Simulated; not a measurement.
## SiO2: enthalpy against pressure

SiO2, I4/mmm, a = 8.911 Å, c = 5.215 Å. This isn't the usual stable structure of the compound. The program: LDA, PAW, 420 eV, Γ-centred 6×6×6 mesh on 12 atoms, Gaussian smearing 0.02 eV; no spin polarisation. Cell and atoms are relaxed at each pressure, and no other structure is tried, so the rows at high pressure may lie past a change of phase. y is the enthalpy over the state at zero pressure; there V0 = 17.252 Å³/atom. The pressures are the targets, met within 0.04 GPa.

| P (GPa) | y (eV/atom) |
| --- | --- |
| -1.0 | -0.1081 |
| 0.0 | 0.0000 |
| 1.0 | 0.1073 |
| 4.0 | 0.4246 |
| 12.0 | ? |
| 25.0 | 2.4828 |

Problem. Fit y = c1 P + c2 P² + c3 P³ to the other rows, say what c1 and c2 mean, and predict the missing value.

Solution. Least squares on the rows shown. y = 0.10770 P − 0.00039697 P² + 2.4606×10⁻⁶ P³. Since dH/dP = V, c1 is V0: 0.10770 eV/GPa × 160.2 = 17.254 Å³ against 17.252; c2 = −V0/(2B0) gives B0 = 136 GPa, where a Birch–Murnaghan fit to the volumes of the same runs (not shown) gives 137 GPa. At P = 12.0 the fit asked for gives 1.2395 eV/atom. The run gave 1.2404 eV/atom, so the fit is 0.0009 eV/atom too low, 0.035 % of the span of the series, against an rms of 0.00002 eV/atom on the fitted rows. With a term in P⁴ added, a fit to the same known rows (none to spare) predicts 1.2400 eV/atom, which recovers part of the miss; the known rows don't hold the rest.

Cost: 11 of the runs behind this (inputs of 12 atoms) took 11 to 63 s of wall time each (median 25 s), on 2 threads of Arm Neoverse V2 or Intel Xeon Platinum 8488C (Sapphire Rapids). For example: LDA cell relaxation, 63 s. Launch command: `dft run input.yaml --threads 2 --pin off --max-ram 5120MiB --backend cpu --events-out ev --progress --plain --runs-dir out`. The hosts were shared, and the program was a development build.
